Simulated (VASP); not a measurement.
# Cs2Se (Fdd2) in VASP: single point with PBE

Aim: the single point of Cs2Se with PBE.

All numbers are computed with VASP 6.6.1; they aren't measurements. Logs are shortened: lines on timing, memory, paths and dates and some standing lists are left out, and cuts for length are marked.

## 1. The cell of the first run

It takes space group Fdd2 (No. 43, orthorhombic). Conventional cell: a = 10.429 Å, b = 21.269 Å, c = 5.588 Å, α = 90.00°, β = 90.00°, γ = 90.00°. Cs (site symmetry 1) is surrounded by 3 Se at 3.51 to 3.67 Å and 2 Cs at 3.96 Å. Around Se (site symmetry 2) lie 6 Cs at 3.51 to 3.67 Å.

The cell comes from a database or a generator and needn't be the stable form of this composition.

## 2. Single point, PBE (the relaxed cell repeated 3 times, on the trajectory's mesh)

INCAR

```
ALGO = Fast ; EDIFF = 1E-7
ENCUT = 520 ; GGA = PE
ISIF = 2 ; ISMEAR = 0
ISYM = 0 ; LASPH = T
LCHARG = T ; LELF = T
LREAL = Auto ; LVHAR = T
LWAVE = F ; NBANDS = 87
NELM = 100 ; PREC = Accurate
SIGMA = 0.1
```

KPOINTS

```
Automatic mesh
0
Gamma
  2 2 2
  0.5 0.5 0.5
```

POSCAR

```
Cs2Se
1.0
   -5.2146280000      0.0000000000     -8.3820870000
   -5.2146280000      0.0000000000      8.3820870000
    5.2146280000     10.6347120000      0.0000000000
Cs Se
12 6
Direct
    0.6253086667      0.5940593333      0.8735020000
    0.9586420000      0.2607260000      0.8735020000
    0.2919753333      0.9273926667      0.8735020000
    0.4059406667      0.3746913333      0.1264980000
    0.7392740000      0.0413580000      0.1264980000
    0.0726073333      0.7080246667      0.1264980000
    0.1961093333      0.3315266667      0.3735020000
    0.5294426667      0.9981933333      0.3735020000
    0.8627760000      0.6648600000      0.3735020000
    0.6684733333      0.8038906667      0.6264980000
    0.0018066667      0.4705573333      0.6264980000
    0.3351400000      0.1372240000      0.6264980000
    0.3432840000      0.6567160000      0.0000000000
    0.6766173333      0.3233826667      0.0000000000
    0.0099506667      0.9900493333      0.0000000000
    0.5932840000      0.4067160000      0.5000000000
    0.9266173333      0.0733826667      0.5000000000
    0.2599506667      0.7400493333      0.5000000000
```

Potentials or basis: VASP PAW PBE potentials, release 64 (Cs_sv, Se).

Started as:

```bash
> cat potpaw_PBE.64/Cs_sv/POTCAR potpaw_PBE.64/Se/POTCAR > POTCAR
> mpirun -np 1 vasp_std > vasp.out
```

OUTCAR:

```text
EDIFF = 1E-7
   ENCUT = 520
   GGA = PE
   ISIF = 2
   ISMEAR = 0
   ISYM = 0
   LASPH = T
   LREAL = Auto
   NELM = 100
   PREC = Accurate

 ion  position               nearest neighbor table
   1  0.625  0.594  0.874-
   2  0.959  0.261  0.874-
   3  0.292  0.927  0.874-
   4  0.406  0.375  0.126-
   5  0.739  0.041  0.126-
   6  0.073  0.708  0.126-
[... 10 lines left out ...]
  17  0.927  0.073  0.500-
  18  0.260  0.740  0.500-

IMPORTANT INFORMATION: All symmetrisations will be switched off!
NOSYMM: (Re-)initialisation of all symmetry stuff for point group C_1.

----------------------------------------------------------------------------------------

                                     Primitive cell

  volume of cell :     929.6752

  direct lattice vectors                    reciprocal lattice vectors
    -5.214628000  0.000000000 -8.382087000    -0.095884117  0.047015848 -0.059651015
    -5.214628000  0.000000000  8.382087000    -0.095884117  0.047015848  0.059651015
     5.214628000 10.634712000  0.000000000     0.000000000  0.094031695  0.000000000

  length of vectors
     9.871764161  9.871764161 11.844384513     0.122321288  0.122321288  0.094031695

  position of ions in fractional coordinates (direct lattice)
     0.625308667  0.594059333  0.873502000
     0.958642000  0.260726000  0.873502000
     0.291975333  0.927392667  0.873502000
     0.405940667  0.374691333  0.126498000
     0.739274000  0.041358000  0.126498000
     0.072607333  0.708024667  0.126498000
[... 10 lines left out ...]
     0.926617333  0.073382667  0.500000000
     0.259950667  0.740049333  0.500000000

  ion indices of the primitive-cell ions
   primitive index   ion index
                 1           1
                 2           2
                 3           3
                 4           4
                 5           5
                 6           6
[... 10 lines left out ...]
                17          17
                18          18

----------------------------------------------------------------------------------------

 KPOINTS: Automatic mesh

Automatic generation of k-mesh.
 Grid dimensions read from file:
 generate k-points for:    2    2    2

 Generating k-lattice:

  Cartesian coordinates                     Fractional coordinates (reciprocal lattice)
    -0.047942058  0.023507924 -0.029825508     0.500000000  0.000000000  0.000000000
    -0.047942058  0.023507924  0.029825508     0.000000000  0.500000000  0.000000000
     0.000000000  0.047015848  0.000000000     0.000000000  0.000000000  0.500000000

  Length of vectors
     0.061160644  0.061160644  0.047015848

  Shift w.r.t. Gamma in fractional coordinates (k-lattice)
     0.500000000  0.500000000  0.500000000

 Subroutine IBZKPT returns following result:
 ===========================================

 Found      4 irreducible k-points:

 Following reciprocal coordinates:
            Coordinates               Weight
  0.250000  0.250000  0.250000      2.000000
 -0.250000  0.250000  0.250000      2.000000
 -0.250000  0.250000 -0.250000      2.000000
 -0.250000 -0.250000  0.250000      2.000000
   k-points           NKPTS =      4   k-points in BZ     NKDIM =      4   number of bands    NBANDS=     87
   number of dos      NEDOS =    301   number of ions     NIONS =     18
   total plane-waves  NPLWV = 576000
   dimension x,y,z NGX =    80 NGY =   80 NGZ =   90
   dimension x,y,z NGXF=   160 NGYF=  160 NGZF=  180
   ions per type =              12   6
   NGX,Y,Z   is equivalent  to a cutoff of  13.47, 13.47, 12.63 a.u.
   NGXF,Y,Z  is equivalent  to a cutoff of  26.94, 26.94, 25.26 a.u.
 SYSTEM =  unknown system
   PREC   = accura    normal or accurate (medium, high low for compatibility)
   ISTART =      0    job   : 0-new  1-cont  2-samecut
   ICHARG =      2    charge: 1-file 2-atom 10-const
   ISPIN  =      1    spin polarized calculation?
   LNONCOLLINEAR =      F non collinear calculations
   LSORBIT =      F    spin-orbit coupling
   LASPH  =      T    aspherical Exc in radial PAW
   ENCUT  =  520.0 eV  38.22 Ry    6.18 a.u.  18.35 18.35 22.02*2*pi/ulx,y,z
   NELM   =    100;   NELMIN=  2; NELMDL= -5     # of ELM steps
   EDIFF  = 0.1E-06   stopping-criterion for ELM
   LREAL  =      T    real-space projection
   EDIFFG = 0.1E-05   stopping-criterion for IOM
   NSW    =      0    number of steps for IOM
   IBRION =     -1    ionic relax: 0-MD 1-quasi-New 2-CG
   NFREE  =      0    steps in history (QN), initial steepest desc. (CG)
   ISIF   =      2    stress and relaxation
   ISYM   =      0    0-nonsym 1-usesym 2-fastsym
   POTIM  = 0.5000    time-step for ionic-motion
   TEBEG  =    0.0;   TEEND  =   0.0 temperature during run
   PSTRESS=    0.0 pullay stress
   NELECT =     144.0000    total number of electrons
   NUPDOWN=      -1.0000    fix difference up-down
   EMIN   =  10.00;   EMAX   =-10.00  energy-range for DOS
   EFERMI =   0.00;   METHOD = LEGACY
   ISMEAR =     0;   SIGMA  =   0.10  broadening in eV -4-tet -1-fermi 0-gaus
   EFERMI_NEDOS =   21; number of points for ismear=-14 and -15
   IALGO  =     68    algorithm
   IMIX   =      4    mixing-type and parameters
     AMIX     =   0.40;   BMIX     =  1.00
     AMIX_MAG =   1.60;   BMIX_MAG =  1.00
  volume/ion in A,a.u.               =      51.65       348.54
  Fermi-wavevector in a.u.,A,eV,Ry     =   0.879195  1.661438 10.517086  0.772984
  Thomas-Fermi vector in A             =   1.999385
   LORBIT       =      0    0 simple, 1 ext, 2 COOP (PROOUT), +10 PAW based schemes
   GGA     = PE    functional components
   LHFCALC =     F    Hartree Fock is set to
   AEXX    =    0.0000 exact exchange contribution
   IVDW    =     0    specifies the selected vdW correction
   LEPSILON=     F    determine dielectric tensor
   LRPA    =     F    only Hartree local field effects (RPA)
 non-spin polarized calculation
 RMM-DIIS sequential band-by-band and
 Gauss-broadening in eV      SIGMA  =   0.10
  energy-cutoff  :      520.00
  volume of cell :      929.68
 maximum number of plane-waves:     25052
 NGX is ok and might be reduce to    80
   NGX = 37   NGY = 37   NGZ = 45

 number of electron     143.9999996 magnetization

 Free energy of the ion-electron system (eV)
  ---------------------------------------------------
  ext. energy  EPLUGINS =         0.00000000
  ---------------------------------------------------
  free energy    TOTEN  =       -49.27399859 eV

  energy without entropy =      -49.27399859  energy(sigma->0) =      -49.27399859

 E-fermi :   0.8531     XC(G=0):  -7.1075

 val. band max:        0.3623991908   @ k =  -0.2500  -0.2500   0.2500
 cond. band min:       2.7061381771   @ k =  -0.2500   0.2500  -0.2500
 fundamental gap:      2.3437389863
 Fermi energy:         0.8531072772

 k-point     1 :       0.2500    0.2500    0.2500
  band No.  band energies     occupation
      1     -21.2148      2.00000
      2     -21.2148      2.00000
      3     -21.2070      2.00000
      4     -21.2070      2.00000
      5     -21.1658      2.00000
      6     -21.1658      2.00000
[... 76 lines left out ...]
     83       4.2574      0.00000
     84       4.2588      0.00000

 k-point     2 :      -0.2500    0.2500    0.2500
  band No.  band energies     occupation
      1     -21.2371      2.00000
      2     -21.1996      2.00000
      3     -21.1966      2.00000
      4     -21.1897      2.00000
      5     -21.1859      2.00000
      6     -21.1701      2.00000
[... 76 lines left out ...]
     83       3.9668      0.00000
     84       4.2241      0.00000

 k-point     3 :      -0.2500    0.2500   -0.2500
  band No.  band energies     occupation
      1     -21.2371      2.00000
      2     -21.1996      2.00000
      3     -21.1966      2.00000
      4     -21.1897      2.00000
      5     -21.1859      2.00000
      6     -21.1701      2.00000
[... 76 lines left out ...]
     83       3.9667      0.00000
     84       4.2235      0.00000

 k-point     4 :      -0.2500   -0.2500    0.2500
  band No.  band energies     occupation
      1     -21.2268      2.00000
      2     -21.2122      2.00000
      3     -21.2122      2.00000
      4     -21.1753      2.00000
      5     -21.1753      2.00000
      6     -21.1682      2.00000
[... 76 lines left out ...]
     83       4.0071      0.00000
     84       4.2764      0.00000
 [bands above 84 left out]

------------------------ aborting loop because EDIFF is reached ----------------------------------------

  FORCE on cell =-STRESS in cart. coord.  units (eV):
  Direction    XX          YY          ZZ          XY          YZ          ZX
  --------------------------------------------------------------------------------------
  -------------------------------------------------------------------------------------
  Total       -0.0046106     -0.3086994     -0.1607239      0.0019930     -0.0000056     -0.0000037
  in kB       -0.0079458     -0.5320044     -0.2769873      0.0034348     -0.0000097     -0.0000063
  external PRESSURE =      -0.2723125 kB  Pullay stress =       0.0000000 kB

 VOLUME and BASIS-vectors are now :
 -----------------------------------------------------------------------------
  energy-cutoff  :      520.00
  volume of cell :      929.68
      direct lattice vectors                 reciprocal lattice vectors
    -5.214628000  0.000000000 -8.382087000    -0.095884117  0.047015848 -0.059651015
    -5.214628000  0.000000000  8.382087000    -0.095884117  0.047015848  0.059651015
     5.214628000 10.634712000  0.000000000     0.000000000  0.094031695  0.000000000

 POSITION                                       TOTAL-FORCE (eV/Angst)
 -----------------------------------------------------------------------------------
     -1.80356      9.28944     -0.26193        -0.025988     -0.001441      0.005912
     -1.80356      9.28944     -5.84999        -0.026002     -0.001963      0.005620
     -1.80356      9.28944      5.32612        -0.025535     -0.002060      0.005521
     -3.41107      1.34527     -0.26193         0.025991      0.001440      0.005913
     -3.41107      1.34527     -5.84999         0.026002      0.001969      0.005623
     -3.41107      1.34527      5.32612         0.025539      0.002065      0.005522
[... 10 lines left out ...]
     -2.60731      5.31736     -7.15189        -0.000000     -0.000002     -0.002299
     -2.60731      5.31736      4.02423         0.000000     -0.000001     -0.017686
 -----------------------------------------------------------------------------------
    total drift:                               -0.000007     -0.000008     -0.001681

  FREE ENERGIE OF THE ION-ELECTRON SYSTEM (eV)
  ---------------------------------------------------
  free  energy   TOTEN  =       -49.2739985865 eV

  energy  without entropy=      -49.2739985865  energy(sigma->0) =      -49.27399859
```

It took 12 min on 1 thread of Intel Xeon 6975P-C (Granite Rapids), shared host; peak memory 1.2 GiB.

Results:

```yaml
Free_energy: -49.2740 eV
Pressure: 0.0 GPa
Largest_force: 0.027 eV/Å
Band_gap_on_the_k_mesh: 2.34 eV
```

Forces on the atoms (eV/Å):
```
Cs  -0.026 -0.001  0.006
Cs  -0.026 -0.002  0.006
Cs  -0.026 -0.002  0.006
Cs   0.026  0.001  0.006
Cs   0.026  0.002  0.006
Cs   0.026  0.002  0.006
Cs   0.026 -0.002  0.006
Cs   0.026 -0.002  0.006
Cs   0.026 -0.001  0.005
Cs  -0.026  0.002  0.006
Cs  -0.026  0.002  0.006
Cs  -0.026  0.001  0.005
Se   0.000  0.000 -0.015
Se   0.000  0.000 -0.002
Se   0.000  0.000 -0.018
Se   0.000  0.000 -0.015
Se   0.000  0.000 -0.002
Se   0.000  0.000 -0.018
```

Levels at points of the mesh, in eV from the valence-band top:
| k point | band 69 | band 70 | band 71 | band 72 | band 73 | band 74 | band 75 | band 76 |
| --- | --- | --- | --- | --- | --- | --- | --- | --- |
| (0.25, 0.25, 0.25) | -0.05 | -0.05 | -0.01 | -0.01 | 2.94 | 2.94 | 3.08 | 3.08 |

Caveat: spin-orbit coupling is left out, which moves the levels of the heavy elements. A k mesh can miss the band edges.
